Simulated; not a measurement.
Runs of the program on Zn. The structure is cubic, space group Im-3m (No. 229). Conventional cell: a = 3.138 Å, b = 3.138 Å, c = 3.138 Å, α = 90.00°, β = 90.00°, γ = 90.00°. Around Zn (site symmetry m-3m) lie 8 Zn at 2.72 Å. This isn't the form of Zn at room conditions, which is hcp.

```csv
task,level,cell,cutoff (eV),points for each segment of the path,gap on the mesh (eV),pressure (GPa),relaxed volume (Å³/atom)
relaxation of cell and atoms,BLYP,relaxed,420,-,none,0.0,17.41
relaxation of cell and atoms,RPBE+D3(BJ),relaxed,420,-,none,0.0,(a)
relaxation of cell and atoms,PBEsol+D3(BJ),relaxed,420,-,none,0.0,13.56
relaxation of cell and atoms,revPBE,relaxed,420,-,none,0.0,15.91
band structure,r2SCAN,as given,500,14,none,-5.1,-
relaxation of cell and atoms,PBEsol+D4,relaxed,420,-,none,0.0,(b)
band structure,BLYP,as given,420,14,none,6.0,-
```

Alike in all rows: potentials or basis built-in PAW; no spin polarisation; k mesh 12 × 12 × 12; smearing fermi-dirac 0.05 eV.

Q: Estimate the missing entries.

A: (a) 12.03; (b) 13.92.

Caveats: the PAW data sets come from PBE, with cores solved anew for the run's functional, which leaves a small shift of forces and pressure; the plane-wave basis is chosen anew once the cell has moved, so the energies of steps on either side of that aren't comparable (some runs); pairwise dispersion overbinds metals, which lowers pressure and volume (some runs); the volume moved by over 15 % (some runs).

A gap of «none» marks a metal or a gap under the smearing width.

Runs at the PBE level aren't shown here.

Wall times: BLYP band structure, 0.79 s; r2SCAN band structure, 1.7 s; revPBE cell relaxation, 1.9 s; PBEsol+D3(BJ) cell relaxation, 2.4 s; RPBE+D3(BJ) cell relaxation, 2.9 s; PBEsol+D4 cell relaxation, 3 s; BLYP cell relaxation, 3.3 s. They ran on 2 threads of Arm Neoverse V2. Each time covers all that its run computed. The hosts were shared, and the program was a development build.
